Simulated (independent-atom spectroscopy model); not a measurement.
**Data sheet for BaSi from an independent-atom model**

Density 4.686 g/cm³ (from a cell in the Crystallography Open Database); formula mass 165 g/mol; mass fractions Ba 83.0 %, Si 17.0 %.

**Electron backscattering and penetration.** Simulated by single-scattering Monte Carlo in a thick homogeneous target (6000 tracks per energy, so values carry statistical noise): Dirac partial-wave elastic cross sections of free atoms and continuous slowing down by the Joy-Luo formula, without straggling or secondary electrons. Tracks are followed down to 3 % of the beam energy or 100 eV, whichever is larger.

Beam tilt 70° from the normal.

```
beam (keV)  backscatter coefficient  mean exit energy / beam energy  depth holding 99 % of tracks (nm)  median deposition depth (nm)  radius holding 90 % of exits (nm)
         5                     0.62                            0.81                                200                            46                                120
        25                     0.63                            0.84                               2500                           650                               1500
        50                     0.64                            0.85                               8200                          2100                               4500
```

**Microprobe k-ratios.** Simulated microprobe data: single-scattering Monte Carlo (8000 tracks, Dirac elastic cross sections, Joy-Luo stopping), k-ratios against notional pure-element standards, absorption on the way out, no fluorescence or Coster-Kronig feeding. H to Be give no line.

Beam 25 keV at normal incidence, take-off angle 52.5°.

```csv
line,mass share (%),k-ratio,k / mass fraction,escaping fraction,mean depth (nm)
Ba Lα,83.0,0.785,0.95,0.86,820
Si Kα,17.0,0.0842,0.50,0.34,910
```

Of two timed runs behind this (inputs of 4 atoms), the shorter needed 1.5 s of wall time and the longer 2.4 s, on one thread of Intel Xeon at 2.6 GHz (Ice Lake). The hosts were shared with other jobs.
